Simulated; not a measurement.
## Does relaxation matter for the field gradients of AlH3 with an Al vacancy?

Start: a supercell of AlH3 (space group Pnnm) built from a structure deposited in the COD, with all atoms left at the host's positions.

```xyz
47
Lattice="0.0000 7.3555 5.7751 5.3806 0.0000 5.7751 5.3806 7.3555 0.0000" Properties=species:S:1:pos:R:3 pbc="T T T"
Al    5.3806    7.3555    8.6626
Al    2.6903    3.6778    0.0000
Al    2.6903    3.6778    5.7751
Al    4.2368    7.9797    5.7751
Al    9.6174    7.9797    5.7751
Al    6.5244    6.7313    5.7751
Al    1.1438    6.7313    5.7751
Al    1.5465    3.0536    2.8875
Al    6.9271   10.4091    8.6626
Al    3.8341    4.3020    2.8875
Al    9.2147   11.6575    8.6626
H     0.0000    3.6778    2.8875
H     5.3806    3.6778    2.8875
H     2.6903    7.3555    5.7751
H     8.0709    7.3555    5.7751
H     4.1011    7.9271    7.5584
H     9.4817    7.9271    7.5584
H     6.6601    6.7840    7.5584
H     6.6601   14.1395    7.5584
H     1.4108    3.1062    1.1042
H     6.7914   10.4618    6.8793
H     3.9698    4.2493    1.1042
H     3.9698    4.2493    6.8793
H     1.2795    6.7840    3.9917
H     6.6601    6.7840    3.9917
H     4.1011    0.5715    3.9917
H     4.1011    7.9271    3.9917
H     3.9698    4.2493    4.6709
H     9.3504   11.6048   10.4460
H     6.7914   10.4618    4.6709
H     6.7914   10.4618   10.4460
H     5.8842    0.9577    5.7751
H     5.8842    8.3132    5.7751
H     4.8770   13.7534    5.7751
H     4.8770    6.3978    5.7751
H     3.1939    2.7201    2.8875
H     8.5746   10.0756    8.6626
H     2.1867    4.6355    2.8875
H     7.5673   11.9910    8.6626
H     3.3629    9.3967    5.7751
H     8.7435    9.3967    5.7751
H     7.3984    5.3144    5.7751
H     2.0177    5.3144    5.7751
H     6.0532    8.9921    2.8875
H     6.0532    8.9921    8.6626
H     4.7080    5.7189    2.8875
H     4.7080    5.7189    8.6626
```

Atoms are numbered from 1 in the order listed; like atoms form one site, named after its first atom.

Method: Kohn–Sham DFT, PBE, plane waves and PAW, scalar-relativistic, collinear spin, 420 eV cutoff, Γ-centred 3×3×3 k-points, Fermi–Dirac smearing 0.01 eV, cell charge -2. Start moments as typed (μB): 0 0 0 0 0 0 0 0 0 0 0 0 0 0 0 0 0.5 0 0.5 0 0 0 0 0 0.5 0 0.5 0 0 0 0 0 0 0 0 0 0 0 0 0 0 0 0 0.5 0 0.5 0 by atom.

The largest force at the start is 1.5 eV/Å. Relaxing the ions at fixed cell moves them by 0.602 Å at most (atom 46, H) and 0.221 Å rms.

| site | atom | moved (Å) | first shell before | first shell after | V_zz before (10²¹ V/m²) | η before |
| --- | --- | --- | --- | --- | --- | --- |
| Al1 | 1 | 0.000 | 6 H at 1.77–1.78 Å | 6 H at 1.72–1.76 Å | -0.75 | 0.62 |
| Al2 | 2 | 0.038 | 6 H at 1.77–1.78 Å | 6 H at 1.70–1.73 Å | -0.57 | 0.36 |
| Al4 | 4 | 0.139 | 6 H at 1.66–1.79 Å | 6 H at 1.62–1.81 Å | 1.19 | 0.76 |
| Al8 | 8 | 0.158 | 6 H at 1.66–1.79 Å | 6 H at 1.63–1.77 Å | -3.40 | 0.62 |
| Al9 | 9 | 0.037 | 6 H at 1.66–1.79 Å | 6 H at 1.68–1.76 Å | -1.87 | 0.75 |
| H17 | 17 | 0.177 | 1 Al at 1.79 Å | 1 Al at 1.62 Å | 0.45 | 0.05 |
| H20 | 20 | 0.197 | 2 Al at 1.78–1.79 Å, angle 125° | 2 Al at 1.70–1.73 Å, angle 133° | 0.82 | 0.36 |
| H21 | 21 | 0.206 | 2 Al at 1.78–1.79 Å, angle 125° | 2 Al at 1.73 Å, angle 136° | 0.83 | 0.34 |
| H37 | 37 | 0.083 | 2 Al at 1.68–1.71 Å, angle 101° | 2 Al at 1.73–1.76 Å, angle 97° | 0.72 | 0.96 |
| H44 | 44 | 0.602 | 1 Al at 1.66 Å | 1 Al at 1.63 Å | 0.71 | 0.01 |

Q: What are V_zz and η after the relaxation?

A: 

| site | atom | V_zz after | η after | change of V_zz |
| --- | --- | --- | --- | --- |
| Al1 | 1 | 1.93 | 0.33 | – |
| Al2 | 2 | -0.34 | 0.43 | – |
| Al4 | 4 | -2.46 | 0.71 | – |
| Al8 | 8 | -3.43 | 0.02 | -0.03 |
| Al9 | 9 | 0.94 | 0.77 | – |
| H17 | 17 | 0.87 | 0.01 | +0.42 |
| H20 | 20 | 1.15 | 0.27 | +0.33 |
| H21 | 21 | 1.16 | 0.22 | +0.33 |
| H37 | 37 | -0.58 | 0.96 | – |
| H44 | 44 | 0.82 | 0.01 | +0.11 |

The largest change of V_zz along a kept axis is on H17, from 0.45 to 0.87. The whole tensor moves most on Al4, by 2.04 along its most changed direction. In per cent, |V_zz| changes by +1 on Al (all sites that start above 2). Where |V_zz| stays above 0.1 and the axes keep their order, η moves most on Al8, from 0.62 to 0.02. On Al9, Al4, Al1, H37, Al2 the largest principal value lies along another axis in the second run, so the two V_zz can't be compared directly. The table leaves out 7 of the 17 sites, with |V_zz| up to 1.76; their tensors move by 0.28 at most along any direction. The statements above cover all sites. The bonds to hydrogen get shorter (H–Al from 1.79 to 1.62 Å), and the gradient at hydrogen rises steeply with it. The electronic state changes along with the positions (absolute moment from 0.8 to 0.0 μB), so the changes aren't those of geometry alone. The host's own positions weren't relaxed first, so part of the change far from the defect can be the host's relaxation.

The defect repeats with the cell of 47 atoms, so it feels its images: sites between two images don't show the values beside a lone defect, and zeros or small values of η there can come from the images' arrangement. Al and H carry a gradient in the pure host already, so the values there aren't the defect's effect alone. A uniform background compensates the cell's charge. The defect cell has no gap above 0.1 eV on its mesh, so the values can hang on the smearing and the k-mesh.
Before: The neighbours have not yet relaxed around the defect (largest force 1.5 eV/Å), so a real crystal will differ.
After: The relaxation keeps the symmetry of the vacancy's site, so distortions that break it, Jahn–Teller ones too, aren't explored. The start moments die out, and the run ends without spin.

Cost: of two timed runs behind this (inputs of 47 atoms), the shorter took 2.1 min of wall time and the longer 6.4 min, on one thread of Intel Xeon Platinum 8259CL (Skylake/Cascade Lake). Launch command: `dft run input.yaml --threads 1 --pin off --max-ram 3072MiB --backend cpu --events-out ev --progress --plain --runs-dir out`. The machines were shared, and the program was a development build.
